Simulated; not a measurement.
Runs of the program on CuNi. It takes space group P-6m2 (No. 187, hexagonal). Conventional cell: a = 2.472 Å, b = 2.472 Å, c = 4.100 Å, α = 90.00°, β = 90.00°, γ = 120.00°. Around Cu (site symmetry -6m2) lie 6 Cu at 2.47 Å and 6 Ni at 2.50 Å. Around Ni (site symmetry -6m2) lie 6 Ni at 2.47 Å and 6 Cu at 2.50 Å. The cell comes from a database or a generator and needn't be the stable form of this composition.

```tsv
task	level	cutoff (eV)	pressure (GPa)	moment (μB)	V0 of scaled cells (Å³/atom)	B0 (GPa)
equation of state	LDA	-	-	-	10.39	223
band structure	PBEsol	319	(b)	0.00	-	-
equation of state	PBEsol	-	-	-	10.78	(a)
band structure	LDA	319	-8.5	0.00	-	-
```

Alike in all rows: potentials or basis all-electron LAPW, scalar-relativistic; spin collinear, ferromagnetic start; cell as given; k mesh 12 × 12 × 7; smearing fermi-dirac 0.05 eV; basis error allowed 0.001 eV/atom.

Fill in the values left out.

(a) 200; (b) -1.3.

Caveats: the starting moments weren't kept; the cell was scaled at fixed shape and fractional positions, which overstates the stiffness of a crystal with free parameters, most of all of layers and chains (some runs).

Runs at the PBE level aren't shown here.

Wall times with 2 atoms in the input: PBEsol band structure, 2.1 min; LDA band structure, 2.1 min; LDA equation of state, 14 min; PBEsol equation of state, 15 min. They ran on 2 threads of Intel Xeon at 2.5 GHz (Skylake/Cascade Lake). The times give a sense of scale, and aren't a controlled comparison. The hosts were shared, and the program was a development build.
